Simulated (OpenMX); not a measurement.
# Ga2O3 (P1) in OpenMX: notebook, part 2 of 2

OpenMX 3.8.5. The steps go on from the part before.

## (6) Single point, LDA, 9.24 Å³/atom (volume scaled by 0.96)

The input, Ga2O3.dat:

```
System.CurrrentDirectory             ./
System.Name                          Ga2O3
DATA.PATH                            ./DFT_DATA13
level.of.stdout                      1
level.of.fileout                     0
Species.Number                       2
<Definition.of.Atomic.Species
  Ga  Ga7.0-s3p2d2           Ga_CA13
  O   O6.0-s2p2d1            O_CA13
Definition.of.Atomic.Species>

Atoms.Number                         10
Atoms.SpeciesAndCoordinates.Unit     FRAC
<Atoms.SpeciesAndCoordinates
    1  Ga    0.3275383300    0.3730255000    0.4339260900   6.500  6.500
    2  Ga    0.1226850000    0.1996506100    0.1309869800   6.500  6.500
    3  Ga    0.6575711600    0.6681613400    0.6067828300   6.500  6.500
    4  Ga    0.8117986800    0.8606050300    0.8644208700   6.500  6.500
    5  O     0.5719675800    0.9374977000    0.2597667500   3.000  3.000
    6  O     0.2931015800    0.5446146900    0.8991745800   3.000  3.000
    7  O     0.9691647800    0.1972850700    0.5753189600   3.000  3.000
    8  O     0.4882741500    0.0028275800    0.7620414600   3.000  3.000
    9  O     0.7493726300    0.4250905300    0.0293894900   3.000  3.000
   10  O     0.0085261100    0.7912419500    0.4381919900   3.000  3.000
Atoms.SpeciesAndCoordinates>

Atoms.UnitVectors.Unit               Ang
<Atoms.UnitVectors
     2.4575799967    1.4188844708    4.4171535275
    -2.4575799967    1.4188844708    4.4171535275
     0.0000000000   -2.8377689417    4.4171535275
Atoms.UnitVectors>

scf.XcType                           LDA
scf.SpinPolarization                 off
scf.ElectronicTemperature            580.226
scf.maxIter                          100
scf.EigenvalueSolver                 band
scf.Kgrid                            7 7 7
scf.Mixing.Type                      rmm-diisk
scf.Init.Mixing.Weight               0.05
scf.Min.Mixing.Weight                0.001
scf.Max.Mixing.Weight                0.3
scf.Mixing.History                   25
scf.Mixing.StartPulay                8
scf.criterion                        1.0e-8
MD.Type                              nomd
scf.Ngrid                            56 56 56
scf.energycutoff                     500.0
```

Potentials or basis: OpenMX 2013 LDA set, Ga7.0-s3p2d2, O6.0-s2p2d1, fixed grid of 56 × 56 × 56 points.

Command:

```sh
> openmx Ga2O3.dat -nt 1 > Ga2O3.std
```

Run time: 12 min. Hardware: 1 thread of Arm Neoverse V1, shared host; peak memory 2 GiB.

The run converged. Its results:

```yaml
Free_energy: -11017.6508 eV
Largest_force: 7.184 eV/Å
Band_gap_on_the_k_mesh: 2.11 eV, direct
Mulliken_charges: Ga +0.73, +0.52, +0.62, +0.69; O -0.45, -0.42, -0.41 e
```

Caveat: the basis has few d functions beyond the semicore shells, which can make volumes several per cent too large; Mulliken charges move with the basis; an odd mesh through Γ misses points on the zone boundary, where band edges often lie; the basis of atomic orbitals isn't converged, which shifts pressures, moduli and gaps; forces of over 1 eV/Å show positions far from the minimum, so gaps and moduli don't describe the material at rest.

## (7) Single point, LDA, 10.01 Å³/atom (volume scaled by 1.04)

Changes to Ga2O3.dat since step 6:

```diff
@@ -28,5 +28,5 @@
 <Atoms.UnitVectors
-     2.4575799967    1.4188844708    4.4171535275
-    -2.4575799967    1.4188844708    4.4171535275
-     0.0000000000   -2.8377689417    4.4171535275
+     2.5240330203    1.4572511419    4.5365934677
+    -2.5240330203    1.4572511419    4.5365934677
+     0.0000000000   -2.9145022837    4.5365934677
 Atoms.UnitVectors>
```

Command:

```sh
> openmx Ga2O3.dat -nt 1 > Ga2O3.std
```

It took 11 min on 1 thread of Arm Neoverse V1, shared host; peak memory 1.8 GiB.

It converged, with:

- Free energy: -11018.1929 eV
- Largest force: 5.780 eV/Å
- Band gap on the k mesh: 1.40 eV, direct
- Mulliken charges: Ga +0.70, +0.52, +0.59, +0.66; O -0.43, -0.41, -0.40, -0.39 e

Caveat: the basis has few d functions beyond the semicore shells, which can make volumes several per cent too large; Mulliken charges move with the basis; the basis of atomic orbitals isn't converged, which shifts pressures, moduli and gaps; forces of over 1 eV/Å show positions far from the minimum, so gaps and moduli don't describe the material at rest.

## (8) Single point, LDA, 9.05 Å³/atom (volume scaled by 0.94)

Changes to Ga2O3.dat since step 7:

```diff
@@ -28,5 +28,5 @@
 <Atoms.UnitVectors
-     2.5240330203    1.4572511419    4.5365934677
-    -2.5240330203    1.4572511419    4.5365934677
-     0.0000000000   -2.9145022837    4.5365934677
+     2.4403935603    1.4089618772    4.3862633314
+    -2.4403935603    1.4089618772    4.3862633314
+     0.0000000000   -2.8179237543    4.3862633314
 Atoms.UnitVectors>
```

Command:

```sh
> openmx Ga2O3.dat -nt 1 > Ga2O3.std
```

Run time: 12 min. Hardware: 1 thread of Arm Neoverse V1, shared host; peak memory 2 GiB.

The run converged. Its results:

| Property | Result |
| --- | --- |
| Free energy | -11017.3460 eV |
| Largest force | 7.594 eV/Å |
| Band gap on the k mesh | 2.30 eV, direct |
| Mulliken charges | Ga +0.73, +0.52, +0.62, +0.70; O -0.45, -0.43, -0.42, -0.41 e |

Caveat: the basis has few d functions beyond the semicore shells, which can make volumes several per cent too large; Mulliken charges move with the basis; an odd mesh through Γ misses points on the zone boundary, where band edges often lie; the basis of atomic orbitals isn't converged, which shifts pressures, moduli and gaps; forces of over 1 eV/Å show positions far from the minimum, so gaps and moduli don't describe the material at rest.

## (9) Single point, LDA, 10.20 Å³/atom (volume scaled by 1.06)

Changes to Ga2O3.dat since step 8:

```diff
@@ -28,5 +28,5 @@
 <Atoms.UnitVectors
-     2.4403935603    1.4089618772    4.3862633314
-    -2.4403935603    1.4089618772    4.3862633314
-     0.0000000000   -2.8179237543    4.3862633314
+     2.5401100972    1.4665332465    4.5654897466
+    -2.5401100972    1.4665332465    4.5654897466
+     0.0000000000   -2.9330664931    4.5654897466
 Atoms.UnitVectors>
```

Potentials or basis: OpenMX 2013 LDA set, Ga7.0-s3p2d2, O6.0-s2p2d1, fixed grid of 56 × 56 × 56 points.

Command:

```sh
> openmx Ga2O3.dat -nt 1 > Ga2O3.std
```

Wall time 10 min (1 thread of Arm Neoverse V1, shared host); peak memory 1.8 GiB.

The run converged. Its results:

* Free energy: -11018.1917 eV
* Largest force: 5.480 eV/Å
* Band gap on the k mesh: 1.24 eV, direct
* Mulliken charges: Ga +0.70, +0.52, +0.59, +0.66; O -0.43, -0.41, -0.39 e

Caveat: the basis has few d functions beyond the semicore shells, which can make volumes several per cent too large; Mulliken charges move with the basis; the basis of atomic orbitals isn't converged, which shifts pressures, moduli and gaps; forces of over 1 eV/Å show positions far from the minimum, so gaps and moduli don't describe the material at rest.

## (10) Equation of state, LDA

No new run: the results of the series are fitted here.

The run converged. Its results:

* Equilibrium volume: 10.10 Å³/atom
* Bulk modulus at fixed shape and positions: 203 GPa
* Pressure derivative of the bulk modulus: 4.6

Energy against volume, from the lowest point:
```
volume (Å³/atom)  energy (meV/atom)
           9.049              84.69
           9.242              54.21
           9.434              31.22
           9.627              14.97
           9.819               4.77
          10.012               0.00
          10.204               0.12
```

Caveat: the basis has few d functions beyond the semicore shells, which can make volumes several per cent too large; volumes in these bases differ from converged ones by about 1 %, for some elements by several; the cell was scaled at fixed shape and fractional positions, which overstates the stiffness of a crystal with free parameters, most of all of layers and chains; the basis of atomic orbitals isn't converged, which shifts pressures, moduli and gaps.
